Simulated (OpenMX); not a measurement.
**FeSi2 (Linzhiite) in OpenMX: convergence with ElectronicTemperature**

Crystal: FeSi2 (Linzhiite).

```
Fe Si
1.0
     2.68400    0.00000    0.00000
     0.00000    2.68400    0.00000
     0.00000    0.00000    5.12800
Fe Si
1 2
Direct
  0.00818 0.95700 0.02388
  0.50555 0.50788 0.72557
  0.42686 0.50380 0.27213
```

The cell isn't the ideal one: atoms moved at random, drawn with an rms of 0.15 Å.

- Program: OpenMX 3.8.5
- Task: convergence study
- Functional: LDA
- Potentials or basis: OpenMX 2013 LDA set, Fe6.0H-s2p2d1, Si7.0-s2p1d1, grid cutoff 500 Ry
- k mesh: 7 × 7 × 5
- Occupations: fermi-dirac, width 0.25852 eV
- Spin: collinear spin, ferromagnetic start
- Starting moments: [3.0, 0.0, 0.0] μB

These are the settings of the first run; the series varies ElectronicTemperature, with any setting tied to it.

Hardware: 1 thread of Arm Neoverse V1 (shared host).

Question: The values tried are 3000 K, 2000 K, 1200 K, 800 K, 500 K, 300 K, 150 K, 75 K, loosest first. From which on does the pressure stay within 0.1 GPa of the tightest run that finished?

Answer: From 1200 K on.

| ElectronicTemperature | energy less the tightest run, at zero smearing (meV/atom) | pressure (GPa) | largest force (eV/Å) | largest site moment (μB) | SCF cycles | CPU time (s) | peak memory (GiB) |
| --- | --- | --- | --- | --- | --- | --- | --- |
| 3000 K | 4.83 | 3.57 | 3.044 | 0.00 | 31 | 180 | 1.1 |
| 2000 K | 0.60 | 2.90 | 3.050 | 0.00 | 32 | 180 | 1.1 |
| 1200 K | -0.48 | 2.61 | 3.046 | 0.00 | 32 | 180 | 1.1 |
| 800 K | -0.18 | 2.55 | 3.043 | 0.00 | 31 | 180 | 1.1 |
| 500 K | 0.00 | 2.52 | 3.041 | 0.00 | 33 | 190 | 1.1 |
| 300 K | 0.01 | 2.52 | 3.040 | 0.04 | 36 | 200 | 1.1 |
| 150 K | -0.02 | 2.52 | 3.040 | 0.06 | 35 | 200 | 1.1 |
| 75 K | 0.00 | 2.53 | 3.040 | 0.05 | 43 | 230 | 1.1 |

Against the tightest run, the energy stays within 1 meV/atom from 2000 K on; the largest force stays within 0.005 eV/Å from 800 K on; the largest site moment stays within 0.02 μB from 300 K on. The tightest run that finished is the yardstick and may itself not be fully converged.

Caveat, for the tightest run too: the transition metal has a single d function, too few for pressures, volumes and moments; the starting moments collapsed, and a magnetic state may lie lower; the basis of atomic orbitals isn't converged, which shifts pressures, moduli and gaps.
